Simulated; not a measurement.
# Na2Te: what the electron mass says about interband coupling

Theory: DFT r2SCAN, scalar-relativistic, plane waves, PAW.

Cutoff 500 eV; k points 6×6×6 on the computed 3-atom cell (Γ-centred); Gaussian smearing, width 0.02 eV; no spin polarisation.

Relaxed cell: Fm-3m, a = 7.279 Å, b = 7.279 Å, c = 7.279 Å, α = 90.00°, β = 90.00°, γ = 90.00°, 3 atoms in the primitive cell. Whether it is the stable form of this composition wasn't checked.

The direct gap at Γ is 2.668 eV, and at Γ the conduction band has a mass of 0.2386 mₑ and the lightest hole 0.3436 mₑ, both along x.

**Question.** Use two-band k·p theory to get the Kane energy. As an exercise, what mass follows if the true gap is 1.5 times the computed one (semilocal functionals can miss by more, threefold or worse in zinc and cadmium oxides)?

**Answer.** Coupling to the valence top alone gives mₑ/m* = 1 + E_P/E_g, so E_P = E_g (mₑ/m* − 1) = 2.668 × (4.19 − 1) = 8.5 eV. The light hole is the mirror band, mₑ/mₗₕ = E_P/E_g − 1, and gives 10.4 eV; the spread shows what other bands add. Fits to experiment give about 15 to 31 eV for common tetrahedral semiconductors; the figure from the electron is a net one, lowered by higher conduction bands, and semilocal functionals tend to give less. With E_P fixed and E_g = 4.00 eV the mass becomes 0.32 mₑ: in this model the mass grows with the gap, in proportion where E_P ≫ E_g, which is why functionals that close gaps give light electrons. A correction that opens the gap also strengthens the coupling, so the true mass usually rises less. Remote bands and spin-orbit splitting are left out of the model.

Spin-orbit coupling is left out, which matters for the bands of heavy elements.

Cost: 3 runs of about 0.85 core-minutes in all, on Arm Neoverse V1 (shared hosts).